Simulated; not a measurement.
TaRu:

```
Ta Ru
1.0
     1.65412   -2.34161    0.00000
     1.65412    2.34161    0.00000
     0.00000    0.00000    4.16242
Ta Ru
1 1
Direct
  0.50000 0.50000 0.50000
  0.00000 0.00000 0.00000
```

The cell comes from a database or a generator and needn't be the stable form of this composition.

Base run:

* Program: an electronic-structure code
* Functional: PBEsol
* Potentials or basis: all-electron LAPW, non-relativistic
* Cutoff: 294 eV (chosen from the basis error)
* Basis error allowed: 0.001 eV/atom
* k mesh: 10 × 10 × 7
* Occupations: fermi-dirac, width 0.05 eV
* Spin: no spin polarisation

Its results: pressure -0.1 GPa.

Task: The run is repeated on the same cell with these changes: potentials or basis from all-electron LAPW, non-relativistic to all-electron LAPW, inner shells corrected to Dirac's equation. What comes out?

Result: Pressure -8.6 GPa.

Caveats: relativity is left out, which matters for the heavier elements (some runs).

Time and hardware: of two timed runs behind this (PBEsol band structure; inputs of 2 atoms), the shorter took 82 s of wall time and the longer 90 s, on one thread of Arm Neoverse V1. The hosts were shared with other jobs. The program was a development build.
